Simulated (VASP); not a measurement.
Set up this calculation in VASP 6.6.1, as the native input.

- Task: single point
- Functional: PBE
- Potentials or basis: VASP PAW PBE potentials, release 64 (Ti_sv, O_h)
- Cutoff: 1400 eV
- k mesh: 13 × 13 × 7
- Occupations: gaussian, width 0.02 eV
- Spin: no spin polarisation
- Further INCAR settings: ADDGRID = False; ALGO = Normal; EDIFF = 1e-08

The structure of Ti2O lies in POSCAR:

```
Ti2O
1.0
    2.9194000000      0.0000000000      0.0000000000
   -1.4597000000      2.5282745638      0.0000000000
    0.0000000000      0.0000000000      4.7130000000
Ti O
2 1
Direct
    0.3122740000      0.6520910000      0.7058380000
    0.6844540000      0.3305170000      0.2873400000
   -0.0178690000     -0.0046390000      0.0063140000
```

The cell isn't the ideal one: grid = ENCUT=1400 k=13x13x7 ISMEAR=0 SIGMA=0.02 PREC=Accurate EDIFF=1e-08 LREAL=False ADDGRID=False LASPH=True; atoms moved at random, drawn with an rms of 0.1 Å.

One way to write it, as run:

INCAR

```
SYSTEM = Ti2O
ADDGRID = .False.
ALGO = Normal
EDIFF = 1E-8
ENCUT = 1400
GGA = PE
ISIF = 2
ISMEAR = 0
LASPH = .True.
LCHARG = .False.
LREAL = .False.
LWAVE = .False.
NELM = 100
PREC = Accurate
SIGMA = 0.02
```

KPOINTS

```
k-points
0
Gamma
  13 13 7
  0 0 0
```

Potentials or basis: VASP PAW PBE potentials, release 64 (Ti_sv, O_h).

Command:

```console
$ cat potpaw_PBE.64/Ti_sv/POTCAR potpaw_PBE.64/O_h/POTCAR > POTCAR
$ mpirun -np 1 vasp_std > vasp.out
```

Results of the run:

```yaml
Pressure: 13.4 GPa
Largest_force: 2.836 eV/Å
Band_gap_on_the_k_mesh: none (metal or under the smearing width)
```

Caveat: semilocal functionals often make such compounds metallic where correlation or magnetic order opens a gap, which also shifts bond lengths.

Run time: 13 min on 1 thread of Intel(R) Xeon(R) Platinum 8559C (Emerald Rapids) (shared host), peak memory 1.5 GiB.
